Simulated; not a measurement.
## Settings compared: AlH$_{3}$

input.yaml:

```yaml
crystal:
  lattice:
    - [4.262593, 0.0, 0.0]
    - [-2.131296, 3.691514, 0.0]
    - [-2.131296, 1.230505, 3.77956]
  atoms:
    - { symbol: Al, position: [0.0, 0.0, 0.0] }
    - { symbol: Al, position: [0.5, 0.5, 0.5] }
    - { symbol: H, position: [0.88, 0.75, 0.75] }
    - { symbol: H, position: [0.25, 0.38, 0.75] }
    - { symbol: H, position: [0.62, 0.12, 0.75] }
    - { symbol: H, position: [0.12, 0.25, 0.25] }
    - { symbol: H, position: [0.75, 0.62, 0.25] }
    - { symbol: H, position: [0.38, 0.88, 0.25] }
  symmetry: { tolerance: 0.0003 }
kpoints:
  mp_grid: { grid: [5, 5, 5], shift: [0, 0, 0] }
magnetization:
  spin_polarized: false
scf:
  occupations: { method: gaussian, width: 0.0136 }
hamiltonian:
  pseudopotentials: { kind: paw }
  xc: pbe
basis:
  ecutwfc: 420
output:
  forces: true
  stress: true
  eigenvalues: true
```

Launch command:

```bash
dft run input.yaml --threads 1 --pin off --max-ram 2560MiB --backend cpu --events-out ev --progress --plain --runs-dir out
```

Origin of the cell: a database entry, scaled a little.

Output of this run (shortened):

```
SCF iter   1: F=—  HF=-1169.949649 eV  Δρ=1.10e-3  dr2=4.65e-4
SCF iter   2: F=—  HF=-1169.950274 eV  Δρ=5.62e-4  dr2=1.07e-4  defer=36
SCF iter   3: F=—  HF=-1169.950445 eV  Δρ=7.65e-5  dr2=2.88e-6  defer=17
SCF iter   4: F=—  HF=-1169.950478 eV  Δρ=2.68e-5  dr2=3.05e-7  defer=17
SCF iter   5: F=-1169.950478 eV  HF=-1169.950478 eV  Δρ=4.15e-6  dr2=6.86e-9  defer=17
SCF iter   6: F=-1169.950478 eV  HF=-1169.950478 eV  Δρ=4.21e-7  dr2=6.70e-11
SCF 1 converged in 6 iterations: F = -1169.950478 eV  dr2 = 6.70e-11
SCF converged after 6 iterations
Free energy (F): -1169.950478 eV
Harris-Foulkes:  -1169.950478 eV  (|F-HF|=4.77e-12)
Internal energy: -1169.950478 eV  (E = F + TS)
E sigma→0 (E₀):  -1169.950478 eV
Fermi energy:    3.482134 eV
--- Per-component energies (eV) ---
  E_band       = -17.684108
  E_kinetic    = 140.696328
  E_local      = -90.020783  (includes V_loc(G=0)·N_el)
  E_nonlocal   = 29.884268
  E_hartree    = 23.500681
  E_xc         = -137.700359
  E_vxc        = -133.184038  (∫ρ·V_xc dr)
  E_paw        = -938.653189  (= ΣΔE_a)
  E_vpaw       = -12.052995  (= ΣTr[D̂ρ^β])
  E_aug_tail   = -0.008197  (compensation charges beyond the density's cutoff)
  E_ewald      = -197.649227
  E_smearing   = -0.000000  (= −TS)
  Σ components = -1169.950478   (vs F -1169.950478, Δ=0.00e0)
--- Forces (eV/Å), atoms counted from 1 ---
  atom   1  Al     0.000000    -0.000000     0.000000
  atom   2  Al    -0.000000     0.000000    -0.000000
  atom   3  H      0.360468    -0.000000    -0.000000
  atom   4  H     -0.180234     0.312174    -0.000000
  atom   5  H     -0.180234    -0.312174     0.000000
  atom   6  H     -0.360468     0.000000     0.000000
  atom   7  H      0.180234    -0.312174     0.000000
  atom   8  H      0.180234     0.312174    -0.000000
  max |Σ_I F_I| component: 5.55e-17 eV/Å
--- Stress (GPa, compression-positive) ---
       12.511678      -0.000000      -0.000000
       -0.000000      12.511678      -0.000000
       -0.000000      -0.000000      12.471743
  P = ⅓ Tr σ = 12.4984 GPa (124.984 kbar)
```

The same input was run again with these changes:

1. `magnetization` { spin_polarized: false } → { spin_polarized: true } (starts: random); `scf.n_extra_bands` default → 1; typed moments: Al1 2, Al2 -0.5, H3 -2, H4 -2, H5 -4, H6 1, H7 -0.5, H8 -0.5
2. `kpoints.mp_grid.shift` [0, 0, 0] → [0.5, 0.5, 0.5]
3. `scf.eigensolver.kind` default → davidson; `basis.precision` default → f64
4. `scf.eigensolver.kind` default → davidson; `scf.lower_state_search` default → light

```tsv
run	end	SCF iterations	P (GPa)	max force component (eV/Å)	moment (μB)	ΔE(σ→0) (meV/atom)
base	converged	6	12.50	0.360	–	0
1	input refused	0	–	–	–	–
2	converged	6	12.50	0.361	–	-0.02
3	converged	6	12.50	0.360	–	0.00
4	converged	6	12.50	0.360	–	0.00
```

Energies are compared only where functional, datasets, charge and starting cell are the same.

Run 2: the k mesh keeps only part of the crystal's symmetry.
